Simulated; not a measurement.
**CaH12Cl2O6: do the settings matter for the field gradients?**

Cell: a COD entry, atoms as given.

```cif
data_CaH12Cl2O6
_symmetry_space_group_name_H-M 'P321'
_symmetry_Int_Tables_number 150
_cell_length_a 7.8759
_cell_length_b 7.8759
_cell_length_c 3.9545
_cell_angle_alpha 90.000
_cell_angle_beta 90.000
_cell_angle_gamma 120.000
loop_
_atom_site_label
_atom_site_type_symbol
_atom_site_symmetry_multiplicity
_atom_site_Wyckoff_symbol
_atom_site_fract_x
_atom_site_fract_y
_atom_site_fract_z
Ca Ca 1 a 0.0000 0.0000 0.0000
H2 H 6 g 0.4326 0.0988 0.9074
H8 H 6 g 0.7670 0.1113 0.4835
Cl Cl 2 d 0.3333 0.6667 0.4249
O16 O 3 e 0.3114 0.0000 0.0000
O19 O 3 f 0.7868 0.0000 0.5000
```

One atom of each set is listed.

Reference run. All values are calculated (DFT, PBE, plane waves and PAW, scalar-relativistic, 420 eV cutoff, Γ-centred 4×4×6 k-points, Fermi–Dirac smearing 0.02 eV), not measured.

(1) The input is changed as follows: `scf.convergence.dr2_threshold`: not typed → 1e-08; `basis.ecutwfc`: not typed → 51.4 Ry. What happens to V_zz (10²¹ V/m²) and η?

## Answers

(1) 

```json
{"site": "Ca", "V_zz reference": "0.28", "η reference": "0.00", "V_zz changed": "0.28", "η changed": "0.00"}
{"site": "H2", "V_zz reference": "4.54", "η reference": "0.13", "V_zz changed": "4.46", "η changed": "0.13"}
{"site": "H8", "V_zz reference": "4.09", "η reference": "0.10", "V_zz changed": "4.02", "η changed": "0.10"}
{"site": "Cl", "V_zz reference": "-2.91", "η reference": "0.00", "V_zz changed": "-2.91", "η changed": "0.00"}
{"site": "O16", "V_zz reference": "-14.67", "η reference": "0.74", "V_zz changed": "-14.68", "η changed": "0.74"}
{"site": "O19", "V_zz reference": "-12.89", "η reference": "0.80", "V_zz changed": "-12.88", "η changed": "0.80"}
```

The largest change of V_zz is on H2, from 4.54 to 4.46. In per cent, |V_zz| changes by -2 on H, 0 on Cl, 0 on O (all sites that start above 0.5). SCF iterations: 7 and 8. New warnings: stress scf threshold loose.

On the reference run: At this cell the principal stresses reach 5 GPa in size with PBE, which can matter for small gradients. The largest force is 1.7 eV/Å, so the atoms aren't at the calculated equilibrium and relaxing them would move these values. The lattice is static: at room temperature water may turn and average the couplings of its hydrogen.

Of two timed runs behind this (inputs of 21 atoms), the shorter took 23 s of wall time and the longer 50 s, on one thread of Arm Neoverse V2. Launch command: `dft run input.yaml --threads 1 --pin off --max-ram 2560MiB --backend cpu --events-out ev --progress --plain --runs-dir out`. The hosts were shared with other jobs. The program was a development build.
